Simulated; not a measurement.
Crystal: Ta2O5.

```
Ta O
1.0
     4.41862   -3.32676    0.00000
     4.41862    3.32676    0.00000
    -4.17589    0.00000    4.45973
Ta O
2 5
Direct
  0.79473 0.76807 0.88091
  0.23193 0.20527 0.11909
  0.01684 0.50278 0.03111
  0.10721 0.08208 0.27369
  0.91792 0.89279 0.72631
  0.49722 0.98316 0.96889
  0.54314 0.45686 0.50000
```

The cell comes from a database or a generator and needn't be the stable form of this composition.

```yaml
Program: an electronic-structure code
Task: relaxation of cell and atoms
Functional: r2SCAN
Potentials_or_basis: built-in PAW
Cutoff: "500 eV (not typed: the program's choice for these potentials)"
k_mesh: 6 × 6 × 6
Occupations: fermi-dirac, width 0.05 eV
Spin: no spin polarisation
Hubbard_terms: Ta d U = 8 eV
```

At the start: volume 18.73 Å³/atom.

Problem. How do energy, volume and symmetry change on relaxing?

Solution. It ends after 6 steps and the volume is 18.42 Å³/atom (-1.7 %); space group C2/m (No. 12, to 0.05 Å).

Step by step:
| step | energy change (eV) | largest force (eV/Å) | volume (Å³) |
| --- | --- | --- | --- |
| 1 | 0.0000 | 0.4982 | 131.11 |
| 2 | -0.0235 | 0.1081 | 130.95 |
| 3 | -0.0435 | 0.1435 | 129.86 |
| 4 | -0.0480 | 0.0421 | 129.04 |
| 5 | -0.0483 | 0.0044 | 128.93 |
| 6 | -0.0473 | 0.0044 | 128.93 |

Final structure:
```
Ta O
1.0
     4.35681   -3.37643    0.09867
     4.35681    3.37643    0.09867
    -4.01789    0.00000    4.29127
Ta O
2 5
Direct
  0.79585 0.76475 0.88163
  0.23525 0.20415 0.11837
  0.01577 0.48462 0.00022
  0.10643 0.07552 0.27508
  0.92448 0.89357 0.72492
  0.51538 0.98423 0.99978
  0.51582 0.48418 0.50000
```

Caveat: the plane-wave basis is chosen anew once the cell has moved, so the energies of steps on either side of that aren't comparable; the PAW data sets come from PBE, with cores solved anew for the run's functional, which leaves a small shift of forces and pressure.

Timing: the r2SCAN+U cell relaxation behind this (7 atoms in its input) needed 1.9 min of wall time on 4 threads of Arm Neoverse V2, with a peak memory of 1.2 GiB. Launch command: `dft run input.yaml --threads 4 --pin off --max-ram 11264MiB --backend cpu --events-out ev --progress --plain --runs-dir out`. The host was shared, so the time is rough. The program was a development build.
